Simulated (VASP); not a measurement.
The system is CdSnAs2.

```xyz
8
Lattice="-3.0730 3.0730 6.0212 3.0730 -3.0730 6.0212 3.0730 3.0730 -6.0212" Properties=species:S:1:pos:R:3 pbc="T T T"
Cd    0.0000    0.0000    0.0000
Cd    0.0000    3.0730    3.0106
Sn    3.0730    0.0000    3.0106
Sn    0.0000    0.0000    6.0212
As    1.5365    1.5080    4.5159
As    4.5810    1.5365    1.5053
As    1.5365    1.5650   -1.5053
As   -1.5080    1.5365    7.5265
```

The cell is a database's computed one.

| Item | Value |
| --- | --- |
| Program | VASP 6.6.1 |
| Task | relaxation of cell and atoms |
| Functional | PBE |
| Potentials or basis | VASP PAW PBE potentials, release 64 (Cd, Sn_d, As) |
| Cutoff | 600 eV |
| k mesh | 8 × 8 × 8 |
| Occupations | gaussian, width 0.03 eV |
| Spin | no spin polarisation |

At the start: pressure 1.9 GPa; volume 28.43 Å³/atom.

Where does the relaxation end?

Over 7 steps the energy falls by 6.4 meV/atom and the volume is 29.49 Å³/atom (+3.7 %); space group I-42d (No. 122, to 0.05 Å).

Step by step:
```tsv
step	energy change (eV)	largest force (eV/Å)	pressure (GPa)	volume (Å³)
1	0.0000	0.1142	1.94	227.45
2	-0.0451	0.0020	-0.59	238.96
3	-0.0506	0.0286	0.00	235.98
4	-0.0506	0.0272	-0.04	236.15
5	-0.0508	0.0191	0.02	235.89
6	-0.0508	0.0142	0.05	235.74
7	-0.0509	0.0031	0.00	235.90
```

Final structure:
```yaml
crystal:
  lattice:
    - [-3.10957, 3.10957, 6.09910]
    - [3.10957, -3.10957, 6.09910]
    - [3.10957, 3.10957, -6.09910]
  atoms:
    - { symbol: Cd, position: [0.00000, 0.00000, 0.00000] }
    - { symbol: Cd, position: [0.75000, 0.25000, 0.50000] }
    - { symbol: Sn, position: [0.25000, 0.75000, 0.50000] }
    - { symbol: Sn, position: [0.50000, 0.50000, 0.00000] }
    - { symbol: As, position: [0.62160, 0.62500, 0.49660] }
    - { symbol: As, position: [0.37500, 0.87160, 0.99660] }
    - { symbol: As, position: [0.12840, 0.12500, 0.50340] }
    - { symbol: As, position: [0.87500, 0.37840, 0.00340] }
```

The PBE cell relaxation behind this (8 atoms in its input) took 24 min (wall time) on 2 MPI ranks of Intel Xeon 6975P-C (Granite Rapids). The command was `mpirun -np 2 vasp_std > vasp.out`. The host was shared with other jobs, which can slow a run.
